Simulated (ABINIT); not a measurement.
Set up this calculation in ABINIT 10.8.3 (patched build), as the native input.

- Task: single point
- Functional: PBE
- Potentials or basis: JTH PAW PBE v2.0
- Cutoff: 626 eV
- k mesh: 9 × 9 × 9
- Occupations: fermi-dirac, width 0.05 eV
- Spin: collinear spin, ferromagnetic start
- Starting moments: [2.0, 0.0] μB
- Fine-grid cutoff: 1224.51 eV
- Exchange and correlation inside the PAW spheres: full angular mesh (pawxcdev 0, this build's default; the released program takes 1)

The structure of PrO lies in POSCAR:

```
PrO
1.0
    0.0000000000      2.5393665511      2.5393665511
    2.5393665511      0.0000000000      2.5393665511
    2.5393665511      2.5393665511      0.0000000000
Pr O
1 1
Direct
    0.0000000000      0.0000000000      0.0000000000  Pr
    0.5000000000      0.5000000000      0.5000000000  O
```

The cell comes from a database or a generator and needn't be the stable form of this composition.

The input as run:

run.abi

```
# Pseudopotentials
pp_dirpath "./"
pseudos "Pr.GGA_PBE-JTH.xml, O.GGA_PBE-JTH.xml"

# Structure
structure "poscar:POSCAR"
natom 2

# Plane-wave basis
ecut 23.0
pawecutdg 45.0

# k points
kptopt 1
ngkpt 9 9 9
nshiftk 1
shiftk 0.0 0.0 0.0

# Exchange and correlation
ixc 11

# Bands and occupations
nband 17
occopt 3
tsmear 0.00183747

# Spin
nsppol 2
spinat
     0.0000000000     0.0000000000     2.0000000000
     0.0000000000     0.0000000000     0.0000000000

# SCF cycle
nstep 100
tolvrs 1.0e-9

# Output
iomode 3
prtwf 0
prtden 0
prteig 0
prtebands 0
enunit 1
```

Potentials or basis: JTH PAW PBE v2.0.

Command:

```console
$ abinit run.abi > log 2>&1
```

It gave:

```yaml
Pressure: -4.4 GPa
Band_gap_on_the_k_mesh: none (metal or under the smearing width)
Net_moment: 2.34 μB per cell
Site_moments: Pr +2.14; O -0.06 μB
Valence_electrons_inside_the_program's_atomic_spheres: Pr 10.26; O 4.50
```

Caveat: the magnetic or orbital state may not be the lowest; spin-orbit coupling is left out, which moves the levels of the heavy elements; without U or exact exchange the f levels are misplaced, which can close gaps and shift moments and volumes.

Wall time 100 s on 1 thread of Arm Neoverse V1, on a shared host, peak memory 0.2 GiB.
